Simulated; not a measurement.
# EuSe: how the settings move a single-point run

Aim: see which settings change the result for EuSe, by how much, and at what cost.

Method: reference: DFT, LDA+U, PAW with the program's default frozen-core files, scalar-relativistic.

1 further run of the same task is left out (it didn't finish).

## 1. Starting point

Symmetry: Fm-3m, No. 225, cubic system. The conventional cell has a = 6.191 Å, b = 6.191 Å, c = 6.191 Å, α = 90.00°, β = 90.00°, γ = 90.00°. Eu (site symmetry m-3m) is surrounded by 6 Se at 3.10 Å. Se (site symmetry m-3m) is surrounded by 6 Eu at 3.10 Å.

As a file:

```cif
data_structure
_symmetry_space_group_name_H-M 'Fm-3m'
_symmetry_Int_Tables_number 225
_cell_length_a 6.1910
_cell_length_b 6.1910
_cell_length_c 6.1910
_cell_angle_alpha 90.000
_cell_angle_beta 90.000
_cell_angle_gamma 90.000
_cell_volume 237.29
loop_
_atom_site_label
_atom_site_type_symbol
_atom_site_symmetry_multiplicity
_atom_site_Wyckoff_symbol
_atom_site_fract_x
_atom_site_fract_y
_atom_site_fract_z
_atom_site_occupancy
Eu1 Eu 4 a 0.00000 0.00000 0.00000 1
Se1 Se 4 b 0.50000 0.00000 0.00000 1
```

## 2. Baseline

input.yaml

```yaml
crystal:
  lattice:
    - [0.0, 3.0955, 3.0955]
    - [3.0955, 0.0, 3.0955]
    - [3.0955, 3.0955, 0.0]
  atoms:
    - { symbol: Eu, position: [0.0, 0.0, 0.0], spin: 7.0 }
    - { symbol: Se, position: [0.5, 0.5, 0.5] }
magnetization:
  spin_polarized: true
kpoints:
  mp_grid: { grid: [11, 11, 11] }
scf:
  occupations: { method: fermi_dirac, width: 0.05 }
hamiltonian:
  xc: lda
  pseudopotentials: { kind: paw }
  hubbard: { sites: [{ species: Eu, l: f, u_eff: 3 }] }
output:
  forces: true
  stress: true
  eigenvalues: true
  hubbard: { sites: [{ species: Eu, l: f }] }
  populations: true
  dos: { projected: true, de: 0.1, e_range: [-10, 8] }
```

Command:

```
$ dft run input.yaml --threads 1 --pin off --max-ram 3072MiB --backend cpu --events-out ev --progress --plain --runs-dir out
```

## 3. Variant: lower_state_search standard

input.yaml: that of step 2 with these lines changed.

```diff
@@ -14,2 +14,3 @@
   occupations: { method: fermi_dirac, width: 0.05 }
+  lower_state_search: standard
 hamiltonian:
@@ -24,2 +25 @@
   populations: true
-  dos: { projected: true, de: 0.1, e_range: [-10, 8] }
```

What does the calculation give? Wanted: for each run, ending; energy change; pressure; abs. moment; force.

**Answer**, as computed:

```tsv
run	ending	energy change	pressure (GPa)	abs. moment (μB)	force (eV/Å)	cycles	time
reference	converged	0	-4.4	7.12	0.00	14	28 s
1: lower_state_search standard	converged	0.0 meV/atom	-4.4	7.12	0.00	14	44 s
```

Times don't compare one to one where runs were asked for different outputs or read a saved state (see the inputs); cycles may leave out searches for a lower state.

Residual by cycle in the longest SCF loop of each run; runs are numbered as in the table. The quantity is the density residual dr2, in eV.

```tsv
cycle	reference	run 1
1	1.32	1.32
2	0.784	0.784
3	0.15	0.15
4	0.028	0.028
5	0.0146	0.0146
6	0.00318	0.00318
7	7.6e-4	7.6e-4
8	3.7e-5	3.7e-5
```

What this shows: The changed input (search for lower states) leaves the energy the same to the digits printed.

Of two timed runs behind this (inputs of 2 atoms), the shorter took 28 s of wall time and the longer 44 s, on one thread of Arm Neoverse V1. The hosts were shared, so the times are rough. The program was a development build.
